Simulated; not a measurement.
# MnO: one atom moved over a plane

This session takes MnO and sets out to map the energy of atom 2 (O) over a plane.

Computed with an electronic-structure code (DFT PBEsol, scalar-relativistic, plane waves, PAW, unless a step's input says otherwise).

## Step 1: The system as given

Symmetry: Fm-3m, No. 225, cubic system. Conventional cell: a = 4.444 Å, b = 4.444 Å, c = 4.444 Å, α = 90.00°, β = 90.00°, γ = 90.00°. Around Mn (site symmetry m-3m) lie 6 O at 2.22 Å. O (site symmetry m-3m) has 6 Mn at 2.22 Å in its first shell of neighbours.

As a file:

```
CELL_PARAMETERS angstrom
0.00000 2.22200 2.22200
2.22200 0.00000 2.22200
2.22200 2.22200 0.00000
ATOMIC_POSITIONS crystal
Mn 0.00000 0.00000 0.00000
O 0.50000 0.50000 0.50000
```

No relaxation comes first: the listed cell is the starting point.

## Step 2: Zero of energy

Reference values: F = -4429.3142 eV; pressure -7.66 GPa; largest force 0.000 eV/Å; gap on the mesh none (metal). It was computed beforehand with the settings of the runs below.

## Step 3: Next: one atom moved over a plane

Atom 2 (O) is moved by p along (0.000, 1.000, 0.000) and q along (0.000, 0.000, 1.000) (Å), all else fixed; its images in the other cells move with it. Points alike by symmetry are run once.

## Step 4: At p = -0.600, q = -0.600

The input, input.yaml:

```yaml
crystal:
  lattice:
    - [0.0, 2.222, 2.222]
    - [2.222, 0.0, 2.222]
    - [2.222, 2.222, 0.0]
  atoms:
    - { symbol: Mn, position: [0.0, 0.0, 0.0], spin: 4.41 }
    - { symbol: O, position: [0.2299729973, 0.5, 0.5], spin: 0.25 }
basis:
  ecutwfc: 420
kpoints:
  mp_grid: { grid: [18, 18, 18] }
hamiltonian:
  xc: pbesol
scf:
  occupations: { method: gaussian, width: 0.15 }
output:
  forces: true
  stress: true
  eigenvalues: true
  populations: true
magnetization:
  spin_polarized: true
```

Started as:

```bash
> dft run input.yaml --threads 1 --pin off --max-ram 2560MiB --backend cpu --events-out ev --progress --plain --runs-dir out
```

## Step 5: Point p = -0.600, q = 0.000

Edit input.yaml of step 4 so:

```diff
@@ -7,3 +7,3 @@
     - { symbol: Mn, position: [0.0, 0.0, 0.0], spin: 4.41 }
-    - { symbol: O, position: [0.2299729973, 0.5, 0.5], spin: 0.25 }
+    - { symbol: O, position: [0.3649864986, 0.6350135014, 0.3649864986], spin: 0.25 }
 basis:
@@ -21,2 +21,6 @@
   populations: true
+  write_density: true
+  write_potential: true
+  elf: true
+  volumetric_format: npy
 magnetization:
```

## Step 6: p = -0.600, q = -0.300

Edit input.yaml of step 5 so:

```diff
@@ -7,3 +7,3 @@
     - { symbol: Mn, position: [0.0, 0.0, 0.0], spin: 4.41 }
-    - { symbol: O, position: [0.3649864986, 0.6350135014, 0.3649864986], spin: 0.25 }
+    - { symbol: O, position: [0.297479748, 0.5675067507, 0.4324932493], spin: 0.25 }
 basis:
@@ -21,6 +21,2 @@
   populations: true
-  write_density: true
-  write_potential: true
-  elf: true
-  volumetric_format: npy
 magnetization:
```

## Step 7: At p = -0.300, q = 0.000

Edit input.yaml of step 6 so:

```diff
@@ -7,3 +7,3 @@
     - { symbol: Mn, position: [0.0, 0.0, 0.0], spin: 4.41 }
-    - { symbol: O, position: [0.297479748, 0.5675067507, 0.4324932493], spin: 0.25 }
+    - { symbol: O, position: [0.4324932493, 0.5675067507, 0.4324932493], spin: 0.25 }
 basis:
```

## Step 8: Point p = -0.300, q = -0.300

Edit input.yaml of step 7 so:

```diff
@@ -7,3 +7,3 @@
     - { symbol: Mn, position: [0.0, 0.0, 0.0], spin: 4.41 }
-    - { symbol: O, position: [0.4324932493, 0.5675067507, 0.4324932493], spin: 0.25 }
+    - { symbol: O, position: [0.3649864986, 0.5, 0.5], spin: 0.25 }
 basis:
```

(Steps that only read results are left out.)

Q: Predict the outcome of this session. Wanted: highest point; lowest point away from the origin.

As calculated:

| quantity | value |
| --- | --- |
| highest point | 1.298 eV/cell at (p, q) = (-0.600, 0.000) |
| lowest point away from the origin | 0.186 eV/cell at (-0.300, 0.000) |

The undisturbed cell is the lowest computed point. Read as harmonic, the points at ±0.300 Å give force constants of 4.13 eV/Å² along p and 4.13 eV/Å² along q, so the site is nearly isotropic in this plane. With one magnetic atom in the cell only ferromagnetic order fits, and no U was applied, so an antiferromagnetic state was not tested. Without a U such compounds often come out metallic though many are antiferromagnetic insulators.

**Sources of the measured values.**

At room temperature MnO is a largely ionic rock-salt crystal ($Fm\bar{3}m$), in which high-spin $\mathrm{Mn^{2+}}$ and $\mathrm{O^{2-}}$ each have six neighbours of the other kind. Its cubic edge is compiled as $4.4448$ Å at 299 K [2] and $0.4445$ nm [1], and the Mn–O distance as $2.22$ Å [10]. Thermal expansion makes this edge roughly 0.3 % longer than near zero temperature, and zero-point motion adds an expansion of comparable size over a static lattice. The oxide can be deficient in manganese, so the compiled values are not fine tests.

The strength of the ionic bonding shows in a compiled lattice energy of $-39.5$ eV relative to free ions [6]. The formation enthalpy from the elements at 298 K is compiled as $-384.928$ kJ/mol [4] and $-92.07$ kcal/mol [5], which agree to about 0.3 kJ/mol. Compiled elastic constants are, in units of $10^{11}$ dyn/cm², $C_{11}=22.4$, $C_{12}=11.4$ and $C_{44}=7.8$ [3], against $22.3$, $12$ and $7.9$ [6]; $C_{12}$ differs most.

The half-filled $3d$ shell gives a compiled effective paramagnetic moment of $5.95\,\mu_B$ [12], which is not the ordered moment. Antiferromagnetic order sets in at a compiled 117 K [8] or 120 K [9]. According to earlier work quoted in [7], the moments form ferromagnetic sheets parallel to (111), coupled antiferromagnetically, and lie in these sheets along $\langle 11\bar{2}\rangle$. As also reported there from earlier work, this spin structure is incompatible with a purely rhombohedral distortion [7].

The polar lattice modes follow this order. Far-infrared reflectivity from a (100) single-crystal platelet gives three transverse modes at 5 K, the lowest near 264 and the highest near 292 cm⁻¹ [7]. A calculation with disordered moments, or with none, would miss this splitting. In the paramagnetic phase at room temperature the longitudinal mode lies at 556 cm⁻¹; the fits left out a range below it where anharmonic effects are strong [7]. A compiled longitudinal frequency of $14.51$ THz [3] is some 13 % lower, unusual beside infrared results, and doubtful.

The static dielectric constant calculated from the fitted modes is $20.75$ at room temperature and $20.6$ at 5 K, the latter summed over all three modes [7]. The electronic part, $\varepsilon_\infty=4.85$, is an average over 5 to 305 K of fits that scatter between 4.7 and 5.0 without a systematic trend [7]. The square of the compiled refractive index, $2.19$ [13], falls within that scatter.

Commercial MnO has an optical gap of $4.13$ eV by UV-vis spectroscopy [14], somewhat above the roughly 3.6 to 3.8 eV usual for the absorption onset. Electron–hole attraction and lattice vibrations both place an optical gap below the static quasiparticle gap.

For a reference MnO sample, the Mn K edge lies at $6545.7\pm0.5$ eV, read at half the step height of the background function because a broad peak alters the slope at the edge [11].

Sources

[1] a printed reference work, on crystal structures of compound semiconductors and lattice constants
[2] a printed reference work, on lattice parameters of rock-salt type crystals
[3] a printed reference work, on interatomic potentials for metal oxide simulations
[4] a printed reference work, on estimating formation enthalpies of binary complex oxides
[5] a printed reference work, on standard thermochemical properties of inorganic compounds
[6] a printed reference work, on interatomic potentials for ionic metal oxides
[7] "Magnetic-order induced phonon splitting in MnO from far-infrared spectroscopy" (2007, arXiv:0707.0820)
[8] a printed reference work, on antiferromagnetic ordering temperatures of transition metal salts
[9] a printed reference work, on magnetic properties of ferrites and antiferromagnets
[10] a printed reference work, on structure and formation heats of inorganic solids
[11] "Structural and paramagnetic properties of dilute Ga1-xMnxN" (2009, arXiv:0912.4216)
[12] a printed reference work, on antiferromagnetic crystals, Néel temperatures and magnetic moments
[13] a printed reference work, on refractive indices of inorganic crystals for identification
[14] "Efficient Water Splitting Cascade Photoanodes with Ligand‐Engineered MnO Cocatalysts" (2018, doi:10.1002/advs.201800727)

Run times: 6 timed runs behind this (PBEsol single point; inputs of 2 atoms) took 14 s to 3.2 min of wall time each (median 86 s), on one thread of Arm Neoverse V1. The hosts were shared, so the times are rough. The program was a development build.
